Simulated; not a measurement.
# ZrO2 (Fm-3m), a vibration from a frozen displacement

All numbers below come from DFT PBE, scalar-relativistic, plane waves, PAW. The runs took a 420 eV cutoff, a Γ-centred 8×8×8 mesh and Gaussian smearing (0.05 eV). No spin polarisation. Energies are free energies at this smearing, counted from the undisturbed cell; pressure is positive in compression.

The undisturbed cell (as given, not relaxed at this level; it stands at 6.8 GPa; this fluorite-type form isn't the usual structure):

```xyz
3
Lattice="0.0000 2.5350 2.5350 2.5350 0.0000 2.5350 2.5350 2.5350 0.0000" Properties=species:S:1:pos:R:3 pbc="T T T"
Zr    0.0000    0.0000    0.0000
O     1.2675    1.2675    1.2675
O     3.8025    3.8025    3.8025
```

Every Zr atom is moved by x along the Cartesian unit vector (0.000, -0.707, -0.707); the cell and all other atoms stay fixed. The cell's volume is 32.58 Å³; the moved atoms weigh 91.224 u together and the others 31.998 u. Some rows repeat others by symmetry and weren't run.

```
  x (Å)  ΔE (meV/cell) total force on the moved atoms along the move (eV/Å) pressure (GPa)
-0.3000         334.32                                                2.7600         17.2309
-0.2625         241.38                                                2.2099         14.6777
-0.2250         167.65                                                1.7338         12.5108
-0.1875         110.49                                                1.3255         10.7126
-0.1500          67.48                                                0.9779          9.2671
-0.1125          36.49                                                0.6829          8.1596
-0.0750          15.74                                                0.4301          7.3781
-0.0375           3.86                                                0.2072          6.9132
 0.0000           0.00                                                0.0000          6.7588
 0.0375           3.86                                               -0.2072          6.9132
 0.0750          15.74                                               -0.4301          7.3781
 0.1125          36.49                                               -0.6829          8.1596
 0.1500          67.48                                               -0.9779          9.2671
 0.1875         110.49                                               -1.3255         10.7126
 0.2250         167.65                                               -1.7338         12.5108
 0.2625         241.38                                               -2.2099         14.6777
 0.3000         334.32                                               -2.7600         17.2309
```

Question: What frequency belongs to this motion?

Answer: The force constant is k = −dF/dx = 5.525 eV/Å², from the parabola through x = -0.0375, 0 and 0.0375. In every cell the moved atoms swing against the rest, so the mass is μ = m₁m₂/(m₁ + m₂) = 23.689 u, and ν̃ = 521.5 cm⁻¹ × √(|k|/μ) = 252 cm⁻¹, at this cell's pressure of 6.8 GPa. To first order in x, and within 1 %, the force on every atom lies along the move and, within each of the two groups, in proportion to the atom's mass, so this is itself a mode at the zone centre of this cell, taken without macroscopic field (the transverse frequency in a polar insulator).

Question: How far does the harmonic law reach?

Answer: At x = -0.300 Å, kx²/2 = 248.62 meV against the computed 334.32 meV (+34.5 %): the well stiffens in this direction at large amplitude.

Question: The pressure changes with x². What does that say about the frequency under compression?

Answer: With E = k(V)x²/2, k ∝ V^(−2γ) and x scaling with the cell as V^(1/3), P − P0 = −∂E/∂V = (2γ − 2/3) ΔE/V. At x = 0.0750 Å, V(P − P0) = 32.58 × 0.61929 / 160.2 eV = 125.94 meV and ΔE = 15.74 meV, so γ = 1/3 + V(P − P0)/(2ΔE) = 4.33. This is the Grüneisen parameter of the motion under uniform scaling of the cell: shrinking the cell evenly by 1 % in volume raises the frequency by about 4.33 %.

Cost: 9 runs of about 0.63 core-minutes in all, on Intel Xeon Processor @ 2.70GHz (shared hosts).